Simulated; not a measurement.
# HfS: the cost of one run

Method: DFT PBE, scalar-relativistic, plane waves, PAW.

**1. Starting point**

It takes space group P-6m2 (No. 187, hexagonal). Conventional cell: a = 3.385 Å, b = 3.385 Å, c = 3.429 Å, α = 90.00°, β = 90.00°, γ = 120.00°. Hf (site symmetry -6m2) is surrounded by 6 S at 2.60 Å. S (site symmetry -6m2) has 6 Hf at 2.60 Å as nearest neighbours.

Structure file:

```cif
data_structure
_symmetry_space_group_name_H-M 'P-6m2'
_symmetry_Int_Tables_number 187
_cell_length_a 3.3852
_cell_length_b 3.3852
_cell_length_c 3.4292
_cell_angle_alpha 90.000
_cell_angle_beta 90.000
_cell_angle_gamma 120.000
_cell_volume 34.03
loop_
_atom_site_label
_atom_site_type_symbol
_atom_site_symmetry_multiplicity
_atom_site_Wyckoff_symbol
_atom_site_fract_x
_atom_site_fract_y
_atom_site_fract_z
_atom_site_occupancy
Hf1 Hf 1 a 0.00000 0.00000 0.00000 1
S1 S 1 f 0.66667 0.33333 0.50000 1
```

The structure comes from the Materials Project (structure only).

**2. Self-consistent density**

Contents of input.yaml:

```yaml
crystal:
  lattice:
    - [3.3851959966, 0.0, 0.0]
    - [-1.6925979983, 2.9316657298, 0.0]
    - [0.0, 0.0, 3.42923596]
  atoms:
    - { symbol: Hf, position: [0.0, 0.0, 0.0] }
    - { symbol: S, position: [0.66666667, 0.33333333, 0.5] }
basis:
  ecutwfc: 420
  fft_grid_basis: typed
kpoints:
  mp_grid: { grid: [9, 9, 8] }
hamiltonian:
  xc: pbe
scf:
  occupations: { method: gaussian, width: 0.05 }
output:
  forces: true
  stress: true
  eigenvalues: true
  bader: true
  write_density: true
  volumetric_format: npy
  elf: true
```

Launch:

```console
dft run input.yaml --threads 1 --pin off --max-ram 2560MiB --backend cpu --events-out ev --progress --plain --runs-dir out
```

**Question.** How long does this run take on 1 thread of Arm Neoverse V2, shared host, and how much memory does it need?

About 14 s, with a peak of 0.34 GiB.
